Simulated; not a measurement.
Here is a calculation.

input.yaml

```yaml
crystal:
  lattice:
    - [4.098, 0.0, 0.0]
    - [0.0, 4.098, 0.0]
    - [0.0, 0.0, 4.098]
  atoms:
    - { symbol: Au, position: [0.0, 0.0, 0.0] }
    - { symbol: Rb, position: [0.5, 0.5, 0.5] }
kpoints:
  mp_grid: { grid: [6, 6, 6] }
scf:
  occupations: { method: fermi_dirac, width: 0.05 }
hamiltonian:
  xc: pbe
  pseudopotentials: { kind: all_electron, datasets: crystal }
output:
  forces: true
  stress: true
  eigenvalues: true
  elf: true
  volumetric_format: npy
```

Potentials or basis: all-electron PAW datasets made for the crystal.

Run with:

```bash
$ dft run input.yaml --threads 1 --pin off --max-ram 3072MiB --backend cpu --events-out ev --progress --plain --runs-dir out
```

(1) Estimate the band gap on the k mesh.

(2) What does it give for the pressure?

## Answers

(1) 0.23 eV, indirect (least direct gap 1.63 eV).

(2) 1.0 GPa.

Caveat: spin-orbit coupling is left out, which moves the levels of the heavy elements.

Run time: the PBE single point behind this (2 atoms in its input) took 5.7 s on one thread of Intel Xeon at 2.7 GHz, with a peak memory of 0.48 GiB. The host was shared, so the time is rough. The program was a development build.
